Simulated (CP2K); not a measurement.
# Nb (Im-3m) in CP2K: settings compared

One crystal, Nb, is run at these levels: revPBE, TPSS; tasks: single point.

Everything below comes from runs of CP2K 2026.2. Logs are shortened: lines on timing, memory, paths and dates and some standing lists are left out, and cuts for length are marked.

## Step 1: The structure

The structure is cubic, space group Im-3m (No. 229). Conventional cell: a = 3.328 Å, b = 3.328 Å, c = 3.328 Å, α = 90.00°, β = 90.00°, γ = 90.00°. Nb (site symmetry m-3m) has 8 Nb at 2.88 Å as nearest neighbours.

## Step 2: Single point, revPBE

File nb_scf.inp:

```
&GLOBAL
  PROJECT nb_scf
  RUN_TYPE ENERGY_FORCE
  PRINT_LEVEL LOW
&END GLOBAL
&FORCE_EVAL
  METHOD QS
  STRESS_TENSOR ANALYTICAL
  &DFT
    BASIS_SET_FILE_NAME BASIS_MOLOPT_UZH
    POTENTIAL_FILE_NAME POTENTIAL_UZH
    &MGRID
      CUTOFF 675
      REL_CUTOFF 60
      NGRIDS 5
    &END MGRID
    &QS
      METHOD GPW
      EPS_DEFAULT 1.0E-9
    &END QS
    &KPOINTS
      SCHEME MONKHORST-PACK 11 11 11
      GAMMA_CENTERED T
      SYMMETRY T
      SYMMETRY_BACKEND SPGLIB
    &END KPOINTS
    &SCF
      SCF_GUESS ATOMIC
      EPS_SCF 1.0E-6
      MAX_SCF 100
      ADDED_MOS 11
      CHOLESKY OFF
      EPS_EIGVAL 1.0E-7
      &DIAGONALIZATION ON
        ALGORITHM STANDARD
      &END DIAGONALIZATION
      &MIXING ON
        METHOD BROYDEN_MIXING
        ALPHA 0.4
        BETA 1.5
        NBUFFER 8
      &END MIXING
      &SMEAR ON
        METHOD FERMI_DIRAC
        ELECTRONIC_TEMPERATURE [K] 580.226
      &END SMEAR
    &END SCF
    &XC
      &XC_FUNCTIONAL
        &GGA_X_PBE_R
        &END GGA_X_PBE_R
        &GGA_C_PBE
        &END GGA_C_PBE
      &END XC_FUNCTIONAL
    &END XC
    &PRINT
      &KPOINTS ON
      &END KPOINTS
      &MULLIKEN ON
      &END MULLIKEN
      &MO ON
        ENERGIES T
        OCCUPATION_NUMBERS T
        &EACH
          QS_SCF 0
        &END EACH
        ADD_LAST NUMERIC
      &END MO
    &END PRINT
  &END DFT
  &SUBSYS
    &CELL
      ABC 2.8820459413 2.8820459413 2.8820459412
      ALPHA_BETA_GAMMA 109.4712206344 109.4712206343 109.4712206339
      PERIODIC XYZ
    &END CELL
    &COORD
      SCALED
      Nb  0.0000000000 0.0000000000 0.0000000000
    &END COORD
    &KIND Nb
      BASIS_SET TZVP-MOLOPT-PBE-GTH-q13
      POTENTIAL GTH-PBE-q13
    &END KIND
    &PRINT
      &ATOMIC_COORDINATES ON
      &END ATOMIC_COORDINATES
      &CELL ON
      &END CELL
    &END PRINT
  &END SUBSYS
  &PRINT
    &FORCES ON
    &END FORCES
    &STRESS_TENSOR ON
    &END STRESS_TENSOR
  &END PRINT
&END FORCE_EVAL
```

Potentials or basis: POTENTIAL_UZH Nb GTH-PBE-q13; TZVP-MOLOPT-PBE-GTH basis.

Run with:

```console
OMP_NUM_THREADS=1 cp2k.psmp -i nb_scf.inp -o nb_scf.out
```

nb_scf.out:

```text

 CP2K| version string:                                       CP2K version 2026.2
 CP2K| Input file name                                                nb_scf.inp

 GLOBAL| Force Environment number                                              1
 GLOBAL| Basis set file name                                    BASIS_MOLOPT_UZH
 GLOBAL| Potential file name                                       POTENTIAL_UZH
 GLOBAL| MM Potential file name                                     MM_POTENTIAL
 GLOBAL| Coordinate file name                                      __STD_INPUT__
 GLOBAL| Method name                                                        CP2K
 GLOBAL| Project name                                                     nb_scf
 GLOBAL| Run type                                                   ENERGY_FORCE
 GLOBAL| FFT library                                                       FFTW3
 GLOBAL| Diagonalization library                                       ScaLAPACK
 GLOBAL| Cholesky decomposition library                                ScaLAPACK
 GLOBAL| DGEMM library                                                      BLAS
 GLOBAL| Direct generalized diagonalization requested                          F
 GLOBAL| Matrix multiplication library                                 ScaLAPACK
 GLOBAL| Global print level                                                  LOW
 GLOBAL| Total number of message passing processes                             1
 GLOBAL| Number of threads for this process                                    1
 GLOBAL| CPU model name                                                  UNKNOWN

 CELL| Volume [angstrom^3]:                                            18.428110
 CELL| Vector a [angstrom]:       2.882     0.000     0.000   |a| =     2.882046
 CELL| Vector b [angstrom]:      -0.961     2.717     0.000   |b| =     2.882046
 CELL| Vector c [angstrom]:      -0.961    -1.359     2.353   |c| =     2.882046
 CELL| Angle (b,c), alpha [degree]:                                   109.471221
 CELL| Angle (a,c), beta  [degree]:                                   109.471221
 CELL| Angle (a,b), gamma [degree]:                                   109.471221
 CELL| Numerically orthorhombic:                                              NO
 CELL| Periodicity                                                           XYZ

 CELL_REF| Volume [angstrom^3]:                                        18.428110
 CELL_REF| Vector a [angstrom     2.882     0.000     0.000   |a| =     2.882046
 CELL_REF| Vector b [angstrom    -0.961     2.717     0.000   |b| =     2.882046
 CELL_REF| Vector c [angstrom    -0.961    -1.359     2.353   |c| =     2.882046
 CELL_REF| Angle (b,c), alpha [degree]:                               109.471221
 CELL_REF| Angle (a,c), beta  [degree]:                               109.471221
 CELL_REF| Angle (a,b), gamma [degree]:                               109.471221
 CELL_REF| Numerically orthorhombic:                                          NO
 CELL_REF| Periodicity                                                       XYZ

 GENERATE|  Preliminary Number of Bonds generated:                             0
 GENERATE|  Achieved consistency in connectivity generation.

 *******************************************************************************
[... 116 lines left out ...]
     1 NoMix/Diag. 0.40E+00    6.6     0.71324164       -56.9001644493 -5.69E+01
     2 Broy./Diag. 0.40E+00    4.5     0.03770240       -57.5131540853 -6.13E-01
     3 Broy./Diag. 0.40E+00    4.4     0.08004322       -56.9942348661  5.19E-01
     4 Broy./Diag. 0.40E+00    4.5     0.01215971       -56.6151644987  3.79E-01
     5 Broy./Diag. 0.40E+00    4.4     0.00292253       -56.6477993694 -3.26E-02
     6 Broy./Diag. 0.40E+00    4.4     0.00136875       -56.6363427590  1.15E-02
     7 Broy./Diag. 0.40E+00    4.4     0.00023192       -56.6378351828 -1.49E-03
     8 Broy./Diag. 0.40E+00    4.4     0.00003891       -56.6364457304  1.39E-03
     9 Broy./Diag. 0.40E+00    4.4     0.00001727       -56.6364540347 -8.30E-06
    10 Broy./Diag. 0.40E+00    4.4     0.00000222       -56.6363762737  7.78E-05
    11 Broy./Diag. 0.40E+00    4.4     0.00000061       -56.6363776226 -1.35E-06

  *** SCF run converged in    11 steps ***

  Electronic density on regular grids:        -12.9999999950        0.0000000050
  Core density on regular grids:               12.9999999916       -0.0000000084
  Total charge density on r-space grids:       -0.0000000033
  Total charge density g-space grids:          -0.0000000033

  Overlap energy of the core charge distribution:               0.00000000000001
  Self energy of the core charge distribution:               -103.20408107975094
  Core Hamiltonian energy:                                     23.47607191035629
  Hartree energy:                                              29.94773083946955
  Exchange-correlation energy:                                 -6.85552521766406
  Electronic entropic energy:                                  -0.00057407567858
  Fermi energy:                                                 0.51274746777098

  Total energy:                                               -56.63637762260156
  Total energy (extrapolated to T->0):                        -56.63609058476227

 MO| EIGENVALUES AND OCCUPATION NUMBERS FOR K POINT 1
 MO|
 MO|  Index      Eigenvalue [a.u.]        Eigenvalue [eV]             Occupation
 MO|      1              -1.471278             -40.035502               2.000000
 MO|      2              -0.613492             -16.693954               2.000000
 MO|      3              -0.613491             -16.693941               2.000000
 MO|      4              -0.608095             -16.547110               2.000000
 MO|      5               0.392128              10.670345               2.000000
 MO|      6               0.392128              10.670346               2.000000
[... 322 lines left out ...]
 MO|     17               1.625957              44.244552               0.000000
 MO|     18               1.738292              47.301322               0.000000
 MO| Sum:                                                              12.000000
 MO| E(Fermi):            0.512747 a.u.         13.952568 eV

 [... the levels of further k-points ...]

 !-----------------------------------------------------------------------------!
                     Mulliken Population Analysis

 #  Atom  Element  Kind  Atomic population                           Net charge
       1     Nb       1         13.000000                              0.000000
 # Total charge                             13.000000                  0.000000

 !-----------------------------------------------------------------------------!

 ENERGY| Total FORCE_EVAL ( QS ) energy [hartree]            -56.636375629330836

 FORCES| Atomic forces [hartree/bohr]
 FORCES|   Atom     x               y               z               |f|
 FORCES|      1  1.68591499E-14  6.39014090E-14 -1.13383108E-13   1.31237762E-13
 FORCES| Sum     1.68591499E-14  6.39014090E-14 -1.13383108E-13
 FORCES| Total atomic force                                       1.31237762E-13

 STRESS| Analytical stress tensor [bar]
 STRESS|                        x                   y                   z
 STRESS|      x        7.73913165482E+03  -4.32743215302E-01  -2.87692745078E-01
 STRESS|      y       -4.32743215302E-01   7.73834059233E+03  -3.95164612057E-01
 STRESS|      z       -2.87692745078E-01  -3.95164612057E-01   7.73936290862E+03
 STRESS| 1/3 Trace                                             7.73894505192E+03
 STRESS| Determinant                                           4.63495246096E+11

 STRESS| Eigenvectors and eigenvalues of the analytical stress tensor [bar]
 STRESS|                        1                   2                   3
 STRESS| Eigenvalues   7.73798349860E+03   7.73928388349E+03   7.73956777368E+03
 STRESS|      x           0.404102905845      0.790517515005     -0.460198761361
 STRESS|      y           0.853573053037     -0.506741139243     -0.120939906264
 STRESS|      z           0.328806758775      0.343941094185      0.879540015641
```

Run time: 61 s. Hardware: 1 thread of Arm Neoverse V2, shared host; peak memory 0.28 GiB.

Results:

* Free energy: -1541.1542 eV
* Pressure: 0.8 GPa
* Band gap on the k mesh: none (metal or under the smearing width)

Levels at points of the mesh, in eV from the Fermi level:
| k point | band 3 | band 4 | band 5 | band 6 | band 7 | band 8 | band 9 | band 10 |
| --- | --- | --- | --- | --- | --- | --- | --- | --- |
| (0.00, 0.00, 0.00) | -29.72 | -29.72 | -5.82 | 0.38 | 0.38 | 0.38 | 3.25 | 3.25 |

Caveat: the potentials were made for another functional, which shifts forces and pressure; the basis of atomic orbitals isn't converged, which shifts pressures, moduli and gaps.

(Continued in part 2 of 2.)
